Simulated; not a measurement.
# LiTaO3: the cost of one run

Method: DFT r2SCAN, scalar-relativistic, plane waves, PAW.

**1. The structure to begin with**

It takes space group R3c (No. 161, trigonal). The conventional cell has a = 5.134 Å, b = 5.134 Å, c = 13.816 Å, α = 90.00°, β = 90.00°, γ = 120.00°. Around Li (site symmetry 3) lie 6 O at 2.03 to 2.27 Å. Ta (site symmetry 3) has 6 O at 1.92 to 2.07 Å as nearest neighbours. O (site symmetry 1) is surrounded by 2 Ta at 1.92 to 2.07 Å and 2 Li at 2.03 to 2.27 Å.

Structure file:

```
CELL_PARAMETERS angstrom
2.56698 1.48205 4.60543
-2.56698 1.48205 4.60543
0.00000 -2.96409 4.60543
ATOMIC_POSITIONS crystal
Li 0.71677 0.71677 0.71677
Li 0.21677 0.21677 0.21677
Ta 0.00054 0.00054 0.00054
Ta 0.50054 0.50054 0.50054
O 0.77554 0.38568 0.13327
O 0.88568 0.27554 0.63327
O 0.63327 0.88568 0.27554
O 0.27554 0.63327 0.88568
O 0.38568 0.13327 0.77554
O 0.13327 0.77554 0.38568
```

(A quick probe on a coarse mesh, which set the mesh and smearing, is not shown.)

**3. The relaxation**

input.yaml reads:

```yaml
crystal:
  lattice:
    - [2.5669783492, 1.4820456409, 4.6054340766]
    - [-2.5669783492, 1.4820456409, 4.6054340766]
    - [0.0, -2.9640912819, 4.6054340766]
  atoms:
    - { symbol: Li, position: [0.71677422, 0.71677422, 0.71677422] }
    - { symbol: Li, position: [0.21677422, 0.21677422, 0.21677422] }
    - { symbol: Ta, position: [0.00053535, 0.00053535, 0.00053535] }
    - { symbol: Ta, position: [0.50053535, 0.50053535, 0.50053535] }
    - { symbol: O, position: [0.77553738, 0.38568115, 0.13327291] }
    - { symbol: O, position: [0.88568115, 0.27553738, 0.63327291] }
    - { symbol: O, position: [0.63327291, 0.88568115, 0.27553738] }
    - { symbol: O, position: [0.27553738, 0.63327291, 0.88568115] }
    - { symbol: O, position: [0.38568115, 0.13327291, 0.77553738] }
    - { symbol: O, position: [0.13327291, 0.77553738, 0.38568115] }
basis:
  ecutwfc: 500
kpoints:
  mp_grid: { grid: [6, 6, 6] }
hamiltonian:
  xc: r2scan
scf:
  occupations: { method: gaussian, width: 0.02 }
output:
  forces: true
  stress: true
  eigenvalues: true
relax:
  adjacent_minimum: "off"
  f_tol: 0.01
  max_steps: 80
  cell: { stress_tol: 0.05 }
```

The run is started by

```bash
$ dft run input.yaml --threads 1 --pin off --max-ram 3072MiB --backend cpu --events-out ev --progress --plain --runs-dir out
```

**Question.** How long does this run take on 1 thread of Arm Neoverse V2, shared host, and how much memory does it need?

About 3.3 min, with a peak of 0.66 GiB.
